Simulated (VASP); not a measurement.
WS2, 12 atoms in the cell. The cell holds a slab with vacuum, 12 atoms: a = 3.129 Å, b = 3.129 Å, c = 39.875 Å, α = 90.00°, β = 90.00°, γ = 120.00°. 

```yaml
Program: VASP 6.6.1
Task: relaxation of cell and atoms
Functional: LDA
Potentials_or_basis: VASP PAW LDA potentials, release 64 (S, W_sv)
Cutoff: 600 eV
k_mesh: 12 × 12 × 1
Occupations: gaussian, width 0.03 eV
Spin: no spin polarisation
Further_INCAR_settings: ALGO = Normal; EDIFF = 1e-07; IBRION = 2; EDIFFG = -0.005; NSW = 90; ISIF = 3
```

Potentials or basis: VASP PAW LDA potentials, release 64 (S, W_sv).

Run with:

```console
$ cat potpaw_LDA.64/S/POTCAR potpaw_LDA.64/W_sv/POTCAR > POTCAR
$ mpirun -np 8 vasp_std > vasp.out
```

Hardware: 8 MPI ranks on AMD EPYC 9R45 96-Core Processor (Zen 5), with other jobs on the host.

**Question.** How long does it take, and how much memory?

**Answer.** It took 8.6 min on 8 MPI ranks on AMD EPYC 9R45 96-Core Processor (Zen 5), on a shared host, peak memory 0.66 GiB a rank. Counts: scf iterations 99, k points 19, ion steps 14.
